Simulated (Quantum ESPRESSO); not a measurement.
A calculation with Quantum ESPRESSO 7.5 of Fe (native input, structure typed inline):

pw.in

```
&CONTROL
  calculation = 'scf'
  prefix = 'pwscf'
  outdir = './tmp'
  pseudo_dir = './pseudo'
  tprnfor = .true.
  tstress = .true.
  disk_io = 'low'
/
&SYSTEM
  ibrav = 0
  celldm(1) = 8
  nat = 2
  ntyp = 1
  ecutwfc = 56
  ecutrho = 448
  nbnd = 27
  occupations = 'smearing'
  smearing = 'fd'
  degauss = 0.00367493
  nspin = 2
  starting_magnetization(1) = 0.1875
/
&ELECTRONS
  conv_thr = 4d-10
  electron_maxstep = 120
  mixing_beta = 0.3
/
ATOMIC_SPECIES
Fe    55.8450 fe_pbesol_v1.5.uspp.F.UPF
CELL_PARAMETERS alat
  0.5705492989481   0.0000000000000   0.0000000000000
  0.2837556202227   0.5571559879901   0.0000000000000
  0.0017143831382  -0.0000380197070   1.0093704590491
ATOMIC_POSITIONS crystal
Fe     0.1369953700    0.2294846600    0.2499991000
Fe     0.8630046300    0.7705153400    0.7500009000
K_POINTS automatic
12 11 6 0 0 0
```

The input pp_density.in:

```
&INPUTPP
  prefix = 'pwscf'
  outdir = './tmp'
  filplot = 'density.dat'
  plot_num = 0
/
&PLOT
  nfile = 1
  filepp(1) = 'density.dat'
  iflag = 3
  output_format = 6
  fileout = 'density.cube'
/
```

File pp_potential.in:

```
&INPUTPP
  prefix = 'pwscf'
  outdir = './tmp'
  filplot = 'potential.dat'
  plot_num = 11
/
&PLOT
  nfile = 1
  filepp(1) = 'potential.dat'
  iflag = 3
  output_format = 6
  fileout = 'potential.cube'
/
```

The input pp_spin.in:

```
&INPUTPP
  prefix = 'pwscf'
  outdir = './tmp'
  filplot = 'spin.dat'
  plot_num = 6
/
&PLOT
  nfile = 1
  filepp(1) = 'spin.dat'
  iflag = 3
  output_format = 6
  fileout = 'spin.cube'
/
```

Potentials or basis: GBRV 1.5 PBEsol.

The run is started by

```sh
$ OMP_NUM_THREADS=1 mpirun -n 2 pw.x -nk 2 -in pw.in > pw.out
$ OMP_NUM_THREADS=1 mpirun -n 1 pp.x -in pp_density.in > pp_density.out
$ OMP_NUM_THREADS=1 mpirun -n 1 pp.x -in pp_potential.in > pp_potential.out
$ OMP_NUM_THREADS=1 mpirun -n 1 pp.x -in pp_spin.in > pp_spin.out
```

This isn't the form of Fe at room conditions, which is bcc.

Problem. Write the same calculation in another form: ASE script, structure typed inline.

Solution. As run:

run.py

```python
import numpy as np
from ase.calculators.espresso import Espresso, EspressoProfile
from ase import Atoms

atoms = Atoms(['Fe', 'Fe'],
              cell=[[2.4153734936, 0.0, 0.0], [1.2012560615, 2.3586740141, 0.0], [0.0072576999, -0.0001609533, 4.2730867543]],
              scaled_positions=[[0.13699537, 0.22948466, 0.2499991], [0.86300463, 0.77051534, 0.7500009]],
              pbc=True)
atoms.set_initial_magnetic_moments([3.0, 3.0])

input_data = {
    'control': {'calculation': 'scf', 'prefix': 'pwscf', 'outdir': './tmp', 'tprnfor': True, 'tstress': True, 'disk_io': 'nowf'},
    'system': {'ecutwfc': 56.0, 'ecutrho': 448.0, 'nbnd': 27, 'occupations': 'smearing', 'smearing': 'fd', 'degauss': 0.00367493, 'nspin': 2},
    'electrons': {'conv_thr': 4e-10, 'electron_maxstep': 120, 'mixing_beta': 0.3},
}
pseudopotentials = {'Fe': 'fe_pbesol_v1.5.uspp.F.UPF'}
profile = EspressoProfile(command='mpirun -n 2 pw.x -nk 2', pseudo_dir='pseudo')
dft = Espresso(profile=profile, input_data=input_data, pseudopotentials=pseudopotentials, kpts=(12, 11, 6), koffset=(0, 0, 0))
atoms.calc = dft

print(f'energy {atoms.get_potential_energy():.8f} eV')
print('forces (eV/A)')
print(np.round(atoms.get_forces(), 6))
print('stress (eV/A^3, Voigt)')
print(np.round(atoms.get_stress(), 8))
print(f'Fermi level {dft.get_fermi_level():.4f} eV')
```

Potentials or basis: GBRV 1.5 PBEsol.

Launch:

```sh
$ OMP_NUM_THREADS=1 python run.py
```

Both were run:

|  | native input, structure typed inline | ASE script, structure typed inline |
| --- | --- | --- |
| Pressure | -10.4 GPa | -10.4 GPa |
| Largest force | 0.101 eV/Å | 0.101 eV/Å |
| Band gap on the k mesh | none (metal or under the smearing width) | none (metal or under the smearing width) |
| Net moment | 5.14 μB per cell | 5.14 μB per cell |
| Absolute moment | 5.33 μB per cell | 5.33 μB per cell |
| Site moments | Fe +2.59 μB | Fe +2.59 μB |
| Valence electrons inside the program's atomic spheres | Fe 14.24 | Fe 14.24 |

Keys that steer only the numerical path or the files written may differ.

Two timed runs behind this (PBEsol single point; inputs of 2 atoms) took 2.9 min of wall time each, on 2 MPI ranks of Arm Neoverse V2. The hosts were shared with other jobs, which can slow a run.
